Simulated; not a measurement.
Set up this calculation, as the native input.

- Task: relaxation of the atoms
- Functional: BLYP
- Dispersion: D4
- Potentials or basis: built-in PAW
- Cutoff: 420 eV (not typed: the program's choice for these potentials)
- k mesh: 9 × 9 × 9
- Occupations: fermi-dirac, width 0.025 eV
- Spin: no spin polarisation

Th2TeN2:

```xyz
5
Lattice="-2.0469 2.0469 6.5070 2.0469 -2.0469 6.5070 2.0469 2.0469 -6.5070" Properties=species:S:1:pos:R:3 pbc="T T T"
Th   -0.0016   -0.0476    8.3792
Th   -0.0715   -0.1680    4.3944
Te    0.0909    0.0253    0.0635
N     0.1097    2.0532    3.1379
N     1.9859   -0.0598    3.2130
```

The cell isn't the ideal one: atoms moved at random, drawn with an rms of 0.15 Å.

The input as run:

input.yaml

```yaml
crystal:
  lattice:
    - [-2.04695, 2.04695, 6.507]
    - [2.04695, -2.04695, 6.507]
    - [2.04695, 2.04695, -6.507]
  atoms:
    - { symbol: Th, position_ang: [-0.001627325, -0.047626386, 8.379226575] }
    - { symbol: Th, position_ang: [-0.071512245, -0.167976811, 4.39443738] }
    - { symbol: Te, position_ang: [0.090860017, 0.025275739, 0.063482292] }
    - { symbol: "N", position_ang: [0.109657158, 2.053166587, 3.137877117] }
    - { symbol: "N", position_ang: [1.985916092, -0.059789363, 3.213032967] }
hamiltonian:
  xc: blyp
  pseudopotentials: { kind: paw }
  dispersion: d4
kpoints:
  mp_grid: { grid: [9, 9, 9] }
scf:
  occupations: { method: fermi_dirac, width: 0.025 }
  n_extra_bands: 4
output:
  forces: true
  stress: true
relax:
  f_tol: 0.01
  max_steps: 40
```

Potentials or basis: built-in PAW.

Command:

```sh
$ dft run input.yaml --threads 2 --pin off --max-ram 5120MiB --backend cpu --events-out ev --progress --plain --runs-dir out
```

It gave:

| Quantity | Value |
| --- | --- |
| Energy gained by relaxing | 123.4 meV/atom |
| Ionic steps | 6 |
| Pressure after relaxing | 0.4 GPa |
| Band gap on the k mesh | 1.70 eV |

Caveat: odd divisions of the mesh miss points on the zone boundary, where band edges often lie, so the gap on the mesh can be too wide; spin-orbit coupling is left out, which moves the levels of the heavy elements; the PAW data sets come from PBE, with cores solved anew for the run's functional, which leaves a small shift of forces and pressure; the thresholds are loose for stress.

Wall time 5.4 min on 2 threads of Arm Neoverse V1 (shared host), peak memory 1.1 GiB.
